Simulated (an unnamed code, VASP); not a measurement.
Cr in VASP and in the unnamed code

```
Cr
1.0
    -1.40486    1.40486    1.40486
     1.40486   -1.40486    1.40486
     1.40486    1.40486   -1.40486
Cr
1
Direct
  0.00000 0.00000 0.00000
```

Alike in both runs: task single point; functional PBE; k mesh 22 × 22 × 22; occupations gaussian, width 0.05 eV; no spin polarisation.

|  | VASP | unnamed code |
| --- | --- | --- |
| version | VASP 6.6.1 | unnamed code |
| potentials or method | VASP PAW PBE potentials, release 64 (Cr_pv) | scalar-relativistic, plane waves, PAW |
| plane-wave cutoff (eV) | 520 | 420 |
| valence electrons in the cell | 12 | 14 |

|  | VASP | unnamed code | unnamed code less VASP |
| --- | --- | --- | --- |
| gap on the k mesh at the Fermi level (eV) | none | none | - |
| pressure (GPa) | 11.2 | 11.5 | +0.31 |

A gap of «none» marks a metal or a gap that the smearing closes. The two sets of potentials don't hold the same shells in valence.

Caveats: the run has no spin polarisation. Spin polarisation is off, so any magnetic state and its effect on volume and gap are missing.

Time and hardware:

- unnamed code: 2 s of wall time on 1 thread of an Arm Neoverse V2, started by `dft run input.yaml --threads 1 --pin off --max-ram 2560MiB --backend cpu --events-out ev --progress --plain --runs-dir out`.

Each run was timed once on a shared host, so it is rough. A time includes anything else that the run computed. The unnamed code was a development build.
